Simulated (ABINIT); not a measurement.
Runs of ABINIT 10.8.3 (patched build) on LaS. Symmetry: Fm-3m, No. 225, cubic system. Conventional cell: a = 5.854 Å, b = 5.854 Å, c = 5.854 Å, α = 90.00°, β = 90.00°, γ = 90.00°. Around La (site symmetry m-3m) lie 6 S at 2.93 Å. S (site symmetry m-3m) is surrounded by 6 La at 2.93 Å. 

```tsv
task	cell	k mesh	cutoff (eV)	cell freedom (optcell)	optimiser (ionmov)	cutoff smearing ecutsm (Ha)	force stop (Ha/bohr)	stop of the response cycle (tolvrs)	gap on the mesh (eV)	pressure (GPa)
single point	cell relaxed	6 × 6 × 6	1497	-	-	-	-	-	none	0.0
relaxation of cell and atoms	relaxed	6 × 6 × 6	1497	2	2	0.5	2e-05	-	none	0.0
single point	as given	6 × 6 × 6	1361	-	-	-	-	-	none	-2.3
phonon dispersion	as given	4 × 4 × 4, with 4 shifts	1361	-	-	-	-	1e-09	-	(a)
```

Alike in all rows: level PBEsol; potentials or basis PseudoDojo NC SR PBEsol v0.4.1 standard; no spin polarisation; smearing fermi-dirac 0.05 eV.

Task: Estimate the missing entries.

Result: (a) -2.1.

Caveats: the mesh is coarse for a metal's response (some runs).

A k mesh can miss the band edges, and the runs leave out spin-orbit coupling on La.

A gap of «none» marks a metal or a gap under the smearing width.

Timing: 4 timed runs behind this took 28 s to 15 min of wall time each, on 4 MPI ranks of Arm Neoverse V2 or Intel Xeon 6975P-C (Granite Rapids). Among them: PBEsol single point (2 runs), 28 to 43 s each; PBEsol cell relaxation, 3.9 min. The times give a sense of scale, and aren't a controlled comparison. The hosts were shared, so the times are rough.
